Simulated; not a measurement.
# Mg2Ge (Fm-3m): notebook

One crystal, Mg2Ge, is run at these levels: PBEsol; tasks: relaxation of cell and atoms.

Program: an electronic-structure code. These are calculated values, not measurements. Logs are shortened: lines on timing, memory, paths and dates and some standing lists are left out, and cuts for length are marked.

## 1. The structure

It takes space group Fm-3m (No. 225, cubic). The conventional cell has a = 6.378 Å, b = 6.378 Å, c = 6.378 Å, α = 90.00°, β = 90.00°, γ = 90.00°. Around Ge (site symmetry m-3m) lie 8 Mg at 2.76 Å. Around Mg (site symmetry -43m) lie 4 Ge at 2.76 Å.

## 2. Relaxation of cell and atoms, PBEsol, target pressure 20 GPa, at which the enthalpy is minimised

Input file input.yaml:

```yaml
crystal:
  lattice:
    - [0.0, 3.189, 3.189]
    - [3.189, 0.0, 3.189]
    - [3.189, 3.189, 0.0]
  atoms:
    - { symbol: Ge, position: [0.0, 0.0, 0.0] }
    - { symbol: Mg, position: [0.75, 0.75, 0.75] }
    - { symbol: Mg, position: [0.25, 0.25, 0.25] }
kpoints:
  mp_grid: { grid: [7, 7, 7] }
scf:
  occupations: { method: fermi_dirac, width: 0.05 }
hamiltonian:
  xc: pbesol
  pseudopotentials: { kind: all_electron, lapw: { basis_error: 0.002 } }
output:
  forces: true
  stress: true
relax:
  f_tol: 0.005
  max_steps: 60
  cell: { p_target: 20 }
```

Potentials or basis: all-electron LAPW, scalar-relativistic.

The run is started by

```
$ dft run input.yaml --threads 2 --pin off --max-ram 8192MiB --backend cpu --events-out ev --progress --plain --runs-dir out
```

Standard output:

```text
Warning: RAYON_NUM_THREADS=2 ignored (pool sized by the plan → 2); use --threads N
The last accepted step is kept in <dir> (removed where the run ends without a failure and the disk answers)
LAPW: plane waves up to 7.119 Å⁻¹, error target 2.0e-3 eV per atom; small_component_spin mean_spin; Mg in spheres of 1.247 Å, 10 of its electrons in bands, Dirac shells []; Ge in spheres of 1.432 Å, 22 of its electrons in bands, Dirac shells [] (how accurate: hamiltonian.pseudopotentials.lapw.basis_error, Limitations)
Engine: dft, aarch64-unknown-linux-gnu
Pseudopotentials: kind: all_electron
Pseudopotential: Ge, LAPW, valence charge 22, lapw/all_electron/scalar/gaussian/Ge, Koelling and Harmon's equation, gaussian nucleus
Pseudopotential: Mg, LAPW, valence charge 10, lapw/all_electron/scalar/gaussian/Mg, Koelling and Harmon's equation, gaussian nucleus
Functional definition: PBEsol
  exchange = pbesol_x
  correlation = pbesol_c
Crystal: 3 atoms, lattice volume = 64.862 Å³
Basis set: ecut = 193.0973149947684 eV, 411 PW (Γ), exchange–correlation at level 2
Bands: 26, of which v1, the nominal top of the filled ones, is band 21 counted from 1 (20 counted from 0)
Symmetry: 48 space group operations
Space group: Fm-3m (ITA 225), of the structure as read, at distance tolerance 4.0e-5 Å
k-points: 20 of 343
Non-local potential: Ge, projectors of the file, none
Non-local potential: Mg, projectors of the file, none
Initial density: superposition of atomic densities (chi_scale 0.1, normalization cell, long waves kept (reshape's long-wave potential 0.00 eV rms))
Initial wavefunctions: plane waves of lowest kinetic energy (no species holds an atomic orbital)
Functional: x = pbesol(κ = 0.804, μ = 0.12345679012345678), c = pbesol(β = 0.046)
iter 1 solved again at ethr=3.62e-3 eV; its pass at ethr=1.00e-1 eV (dr2=1.52e0 eV) is discarded
SCF iter   1: F=—  HF=-67955.459720 eV  |F-HF|=—  |Δ(HF+E_count)|=         —  Δρ=3.08e-2  dr2=1.52e0  ethr=3.62e-3  ⟨swp⟩=2.1  Hψ=3429  notcnv=0
preconditioner: auto → none  [insulator: Δε(μ)=0.913 eV  Ē_g=8.334 eV  σ=0.050 eV  W_gap=1.00  n_scr=14 (ndim 8)  ℏωp=13.0 eV  f_vac=0.010  D(μ)=0.00/eV (n_scr^D=0)  ε∞_Penn≈3.4]
iter 2 solved again at ethr=7.64e-5 eV; its pass at ethr=3.62e-3 eV (dr2=3.21e-2 eV) is discarded
SCF iter   2: F=—  HF=-67954.990983 eV  |F-HF|=—  |Δ(HF+E_count)|=   4.69e-1  Δρ=6.74e-3  dr2=3.20e-2  ethr=7.64e-5  ⟨swp⟩=2.1  Hψ=2677  notcnv=0
SCF iter   3: F=—  HF=-67954.976711 eV  |F-HF|=—  |Δ(HF+E_count)|=         —  Δρ=3.24e-3  dr2=1.06e-2  ethr=7.63e-5  ⟨swp⟩=2.0  Hψ=1476  notcnv=0
the basis was enlarged: its passes take 156.8 KiB over the memory plan, 2 of 2 planned eigensolver slots
SCF iter   4: F=—  HF=-67954.974316 eV  |F-HF|=—  |Δ(HF+E_count)|=   2.40e-3  Δρ=8.62e-4  dr2=3.55e-4  ethr=2.53e-5  ⟨swp⟩=2.0  Hψ=1476  notcnv=0
SCF iter   5: F=—  HF=-67954.973752 eV  |F-HF|=—  |Δ(HF+E_count)|=   5.64e-4  Δρ=9.73e-5  dr2=4.20e-6  ethr=8.46e-7  ⟨swp⟩=2.0  Hψ=1476  notcnv=0
SCF iter   6: F=—  HF=-67954.973753 eV  |F-HF|=—  |Δ(HF+E_count)|=   1.28e-6  Δρ=1.32e-5  dr2=1.04e-7  ethr=1.00e-8  ⟨swp⟩=2.7  Hψ=1496  notcnv=0
[... 50 lines left out ...]
preconditioner: auto → Kerker (q_TF=auto, 2.642 Å⁻¹)  [metal: Δε(μ)=0.149 eV  Ē_g=9.235 eV  σ=0.050 eV  W_gap=0.48  n_scr=14 (ndim 8)  ℏωp=14.7 eV  f_vac=0.023  D(μ)=0.37/eV (n_scr^D=0)]
SCF iter   2: F=—  HF=-67954.283130 eV  |F-HF|=—  |Δ(HF+E_count)|=   7.15e-7  Δρ=1.71e-5  dr2=3.07e-7  ethr=1.55e-9  ⟨swp⟩=2.0  Hψ=1422  notcnv=0
SCF iter   3: F=—  HF=-67954.283130 eV  |F-HF|=—  |Δ(HF+E_count)|=   7.33e-8  Δρ=1.38e-5  dr2=2.04e-7  ethr=7.31e-10  ⟨swp⟩=2.0  Hψ=1422  notcnv=0
SCF iter   4: F=-67954.283130 eV  HF=-67954.283130 eV  |F-HF|=3.06e-8  |Δ(HF+E_count)|=   1.94e-8  Δρ=8.73e-6  dr2=8.34e-8  ethr=4.85e-10  ⟨swp⟩=2.0  Hψ=1422  notcnv=0
SCF 5 converged in 4 iterations: F = -67954.283130 eV  dr2 = 8.34e-8
relax step   5: F+E_penalty+E_count = -67954.28312985 eV  Δ(F+E_penalty+E_count) = +2.142e-2 eV  max|allowed force component| = 3.431e-17 eV/Å  Δτ_max = 0.0000 Å  P = +19.994 GPa  Ω = 50.892 Å³  (4 SCF iters, accepted)
iter 1 solved again at ethr=1.91e-10 eV; its pass at ethr=1.00e-1 eV (dr2=8.02e-8 eV) is discarded
SCF iter   1: F=—  HF=-67954.283129 eV  |F-HF|=—  |Δ(HF+E_count)|=         —  Δρ=8.64e-6  dr2=8.03e-8  ethr=1.91e-10  ⟨swp⟩=3.0  Hψ=2325  notcnv=0
SCF iter   2: F=-67954.283129 eV  HF=-67954.283129 eV  |F-HF|=8.11e-9  |Δ(HF+E_count)|=   9.43e-8  Δρ=6.79e-6  dr2=5.06e-8  ethr=1.91e-10  ⟨swp⟩=2.0  Hψ=1422  notcnv=0
SCF 6 converged in 2 iterations: F = -67954.283129 eV  dr2 = 5.06e-8
relax step   6: F+E_penalty+E_count = -67954.28312937 eV  Δ(F+E_penalty+E_count) = +4.732e-7 eV  max|allowed force component| = 2.313e-17 eV/Å  Δτ_max = 0.0000 Å  P = +19.994 GPa  Ω = 50.892 Å³  stress off target by 5.98e-3 GPa  SCF on the basis re-selected at this cell (its energy is not comparable with the rows above)  (2 SCF iters)
basis re-selected at this cell: Δ(F+E_penalty+E_count) = +4.732e-7 eV, ΔP = -0.000 GPa vs the last step (what re-selecting the basis moved, after the strain that the cell walked since its last selection, with what the two solves' SCF thresholds leave and, on support functions, any second-order correction that the steps lacked; it is no measure of the basis error at this ecutwfc). This SCF's stress stands 5.98e-3 GPa from its target on what of the cell is left free (relax.cell.stress_tol is 5.00e-2 GPa) and its largest allowed force component is 2.31e-17 eV/Å (relax.f_tol is 5.00e-3 eV/Å): within both
SCF converged after 2 iterations
Free energy (F): -67954.283129 eV
Harris-Foulkes:  -67954.283129 eV  (|F-HF|=8.11e-9)
Internal energy: -67954.280100 eV  (E = F + TS)
E sigma→0 (E₀):  -67954.281615 eV
Entropy (-TS):   -0.003030 eV (-1.010 meV/atom)
Fermi energy:    9.754174 eV
--- Per-component energies (eV) ---
  E_band       = -1651.410099
  E_kinetic    = 69175.532843
  E_xc         = -3004.691769
  E_electrostatic = -134125.121174  (all electrons and nuclei)
  E_smearing   = -0.003030  (= −TS)
  E_closure    = 0.000000  (closes the sum)
  E_atoms      = -67945.781401  (free atoms, spherical and without spin; not in F)
  Σ components = -67954.283129   (vs F -67954.283129, Δ=0.00e0)
  Basis errors (estimates in eV, not in F): energy 1.1e-3 per atom: plane waves 1.0e-3 (6.1e-4 summed), levels above the bands 3.2e-41, relativity 7.1e-9, radial functions 8.7e-5, core shells 2.5e-13; eigenvalues (radial functions only) 2.4e-6; not estimated: angular momenta, meshes, grids; target (lapw.basis_error) 2.0e-3; muffin-tin radii Mg 1.150 Å, Ge 1.321 Å
--- Forces (eV/Å), atoms counted from 1 ---
  atom   1  Ge    -0.00000000     0.00000000    -0.00000000
  atom   2  Mg    -0.00000000    -0.00000000    -0.00000000
  atom   3  Mg     0.00000000     0.00000000     0.00000000
  max |Σ_I F_I| component: 9.25e-18 eV/Å
--- Stress (GPa, compression-positive) ---
       19.994020      -0.000000       0.000000
       -0.000000      19.994020       0.000000
        0.000000       0.000000      19.994020
  P = ⅓ Tr σ = 19.9940 GPa (199.940 kbar)
--- Relaxed structure (5 steps of the walk, 5 accepted, 1 SCFs on fresh bases) ---
  F+E_penalty+E_count = -67954.28312937 eV   max|allowed force component| = 2.313e-17 eV/Å   (the final SCF, on the basis selected at the relaxed cell)
  cell:  # Å, volume = 50.8916 Å³
    - [1.203781642863315e-33, 2.9412961293256643, 2.9412961293256643]
    - [2.9412961293256643, -7.754519313480293e-34, 2.9412961293256643]
    - [2.9412961293256643, 2.9412961293256643, 1.3964503977654476e-33]
  atoms:
    - { symbol: Ge, position: [-1.9999909459375614e-35, 4.4613166316982036e-35, -1.5150652251008e-35] }
    - { symbol: Mg, position: [0.75, 0.75, 0.75] }
    - { symbol: Mg, position: [0.25, 0.25, 0.25] }
```

It took 11 s on 2 threads of Arm Neoverse V2, shared host; peak memory 0.28 GiB.

Results:

```
Free energy                                            : -67954.2831 eV
Relaxed volume                                         : 16.96 Å³/atom
Relaxed cell                                           : a = 4.160 Å, b = 4.160 Å, c = 4.160 Å, α = 60.00°, β = 60.00°, γ = 60.00°
Space group after relaxing (to 0.05 Å)                 : Fm-3m (No. 225)
Energy change on relaxing (the enthalpy is what falls) : +230.2 meV/atom
Ionic steps                                            : 6
Pressure after relaxing                                : 20.0 GPa
```

Step by step:
```csv
step,energy change (eV),largest force (eV/Å),volume (Å³)
1,0.0000,0.0000,64.86
2,0.2377,0.0000,55.83
3,0.9053,0.0000,49.33
4,0.6692,0.0000,51.07
5,0.6906,0.0000,50.89
6,0.6906,0.0000,50.89
```

Final structure:
```yaml
crystal:
  lattice:
    - [0.00000, 2.94130, 2.94130]
    - [2.94130, 0.00000, 2.94130]
    - [2.94130, 2.94130, 0.00000]
  atoms:
    - { symbol: Ge, position: [0.00000, 0.00000, 0.00000] }
    - { symbol: Mg, position: [0.75000, 0.75000, 0.75000] }
    - { symbol: Mg, position: [0.25000, 0.25000, 0.25000] }
```

Caveat: the volume moved by over 15 %.

## 3. Relaxation of cell and atoms, PBEsol, target pressure 30 GPa, at which the enthalpy is minimised

input.yaml, as its differences from that of step 2:

```diff
@@ -22,2 +22,2 @@
   max_steps: 60
-  cell: { p_target: 20 }
+  cell: { p_target: 30 }
```

Potentials or basis: all-electron LAPW, scalar-relativistic.

The run is started by

```
$ dft run input.yaml --threads 2 --pin off --max-ram 8192MiB --backend cpu --events-out ev --progress --plain --runs-dir out
```

Standard output:

```text
Warning: RAYON_NUM_THREADS=2 ignored (pool sized by the plan → 2); use --threads N
[... 1 set-up line as earlier in the session ...]
LAPW: plane waves up to 7.119 Å⁻¹, error target 2.0e-3 eV per atom; small_component_spin mean_spin; Mg in spheres of 1.247 Å, 10 of its electrons in bands, Dirac shells []; Ge in spheres of 1.432 Å, 22 of its electrons in bands, Dirac shells [] (how accurate: hamiltonian.pseudopotentials.lapw.basis_error, Limitations)
[... 7 set-up lines as earlier in the session ...]
Crystal: 3 atoms, lattice volume = 64.862 Å³
Basis set: ecut = 193.0973149947684 eV, 411 PW (Γ), exchange–correlation at level 2
Bands: 26, of which v1, the nominal top of the filled ones, is band 21 counted from 1 (20 counted from 0)
[... 2 set-up lines as earlier in the session ...]
k-points: 20 of 343
[... 5 set-up lines as earlier in the session ...]
iter 1 solved again at ethr=3.62e-3 eV; its pass at ethr=1.00e-1 eV (dr2=1.52e0 eV) is discarded
[... 69 lines left out ...]
SCF converged after 2 iterations
Free energy (F): -67953.743437 eV
Harris-Foulkes:  -67953.743437 eV  (|F-HF|=1.31e-10)
Internal energy: -67953.739826 eV  (E = F + TS)
E sigma→0 (E₀):  -67953.741632 eV
Entropy (-TS):   -0.003610 eV (-1.203 meV/atom)
Fermi energy:    10.605626 eV
--- Per-component energies (eV) ---
  E_band       = -1613.986462
  E_kinetic    = 69182.485694
  E_xc         = -3006.234589
  E_electrostatic = -134129.990932  (all electrons and nuclei)
  E_smearing   = -0.003610  (= −TS)
  E_closure    = 0.000000  (closes the sum)
  E_atoms      = -67945.781401  (free atoms, spherical and without spin; not in F)
  Σ components = -67953.743437   (vs F -67953.743437, Δ=0.00e0)
  Basis errors (estimates in eV, not in F): energy 1.3e-3 per atom: plane waves 1.2e-3 (6.8e-4 summed), levels above the bands 2.7e-42, relativity 7.8e-9, radial functions 8.3e-5, core shells 5.9e-13; eigenvalues (radial functions only) 2.5e-6; not estimated: angular momenta, meshes, grids; target (lapw.basis_error) 2.0e-3; muffin-tin radii Mg 1.123 Å, Ge 1.290 Å
--- Forces (eV/Å), atoms counted from 1 ---
  atom   1  Ge    -0.00000000     0.00000000     0.00000000
  atom   2  Mg     0.00000000    -0.00000000    -0.00000000
  atom   3  Mg    -0.00000000     0.00000000     0.00000000
  max |Σ_I F_I| component: 1.85e-17 eV/Å
--- Stress (GPa, compression-positive) ---
       29.998867       0.000000      -0.000000
        0.000000      29.998867       0.000000
       -0.000000       0.000000      29.998867
  P = ⅓ Tr σ = 29.9989 GPa (299.989 kbar)
--- Relaxed structure (5 steps of the walk, 5 accepted, 1 SCFs on fresh bases) ---
  F+E_penalty+E_count = -67953.74343669 eV   max|allowed force component| = 3.893e-17 eV/Å   (the final SCF, on the basis selected at the relaxed cell)
  cell:  # Å, volume = 47.3972 Å³
    - [7.165251737248993e-35, 2.8723724487416185, 2.8723724487416185]
    - [2.8723724487416185, 2.953734993720204e-34, 2.8723724487416185]
    - [2.8723724487416185, 2.8723724487416185, -1.403615764686707e-33]
  atoms:
    - { symbol: Ge, position: [-3.486222749799417e-35, 6.988172820274623e-35, -5.242440225263794e-38] }
    - { symbol: Mg, position: [0.75, 0.75, 0.75] }
    - { symbol: Mg, position: [0.25, 0.25, 0.25] }
```

Wall time 11 s (2 threads of Arm Neoverse V2, shared host); peak memory 0.28 GiB.

Results:

- Free energy: -67953.7434 eV
- Relaxed volume: 15.80 Å³/atom
- Relaxed cell: a = 4.062 Å, b = 4.062 Å, c = 4.062 Å, α = 60.00°, β = 60.00°, γ = 60.00°
- Space group after relaxing (to 0.05 Å): Fm-3m (No. 225)
- Energy change on relaxing (the enthalpy is what falls): +410.1 meV/atom
- Ionic steps: 6
- Pressure after relaxing: 30.0 GPa

Step by step:
| step | energy change (eV) | largest force (eV/Å) | volume (Å³) |
| --- | --- | --- | --- |
| 1 | 0.0000 | 0.0000 | 64.86 |
| 2 | 0.2377 | 0.0000 | 55.83 |
| 3 | 1.1782 | 0.0000 | 47.68 |
| 4 | 1.2406 | 0.0000 | 47.34 |
| 5 | 1.2303 | 0.0000 | 47.40 |
| 6 | 1.2303 | 0.0000 | 47.40 |

Final structure:
```
Ge Mg
1.0
     0.00000    2.87237    2.87237
     2.87237    0.00000    2.87237
     2.87237    2.87237    0.00000
Ge Mg
1 2
Direct
  0.00000 0.00000 0.00000
  0.75000 0.75000 0.75000
  0.25000 0.25000 0.25000
```

Caveat: the volume moved by over 15 %.
